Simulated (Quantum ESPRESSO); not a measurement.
Runs of Quantum ESPRESSO 7.5 on YN. The typed cell holds 2 atoms: a = 3.745 Å, b = 3.745 Å, c = 3.745 Å, α = 60.00°, β = 60.00°, γ = 60.00°. The cell comes from a database or a generator and needn't be the stable form of this composition.

```tsv
task	level	potentials or basis	cell	k mesh	cutoff (eV)	smearing	form of the LDA correlation	most ionic steps	forc conv thr	etot conv thr	ion dynamics	gap on the mesh (eV)	pressure (GPa)	largest force (eV/Å)
real-space fields	SOGGA	SG15 PBE 1.2	as given	9 × 9 × 9	952	fermi-dirac 0.136 eV	-	-	-	-	-	(b)	-	4.51
single point	RPBE	GBRV 1.5 PBEsol	as given	9 × 9 × 9	612	fermi-dirac 0.136 eV	-	-	-	-	-	1.83	(c)	4.47
relaxation of the atoms	LDA	JTH 2.0 LDA	atoms relaxed	6 × 6 × 6	544	gaussian 0.1 eV	PW92	40	0.0004 Ry/bohr	1e-05 Ry	bfgs	(a)	-	0.01
single point	PBE	SSSP 1.3 efficiency PBE	as given	9 × 9 × 9	816	fermi-dirac 0.05 eV	-	-	-	-	-	1.73	8.7	4.49
```

Alike in all rows: no spin polarisation.

Q: Fill in the values left out.

A: (a) 1.96; (b) 1.55; (c) 10.7.

Caveats: an odd mesh through Γ misses points on the zone boundary, where band edges often lie (some runs); the potentials were made for another functional, which shifts forces and pressure (some runs); SOGGA exchange is joined with the correlation of PBE here (some runs); the cutoff is low for these files, which shifts pressure and relaxed volume (some runs); forces of over 1 eV/Å show positions far from the minimum, so gaps and moduli don't describe the material at rest (some runs).

A k mesh can miss the band edges, and the runs leave out spin-orbit coupling on Y.

Time and hardware: 4 timed runs behind this (inputs of 2 atoms) took 54 s to 1.9 min of wall time each, on one thread of Intel Xeon 6975P-C (Granite Rapids). For example: RPBE single point, 54 s; PBE single point, 83 s; LDA relaxation, 1.7 min. The times give a sense of scale, and aren't a controlled comparison. The hosts were shared with other jobs, which can slow a run.
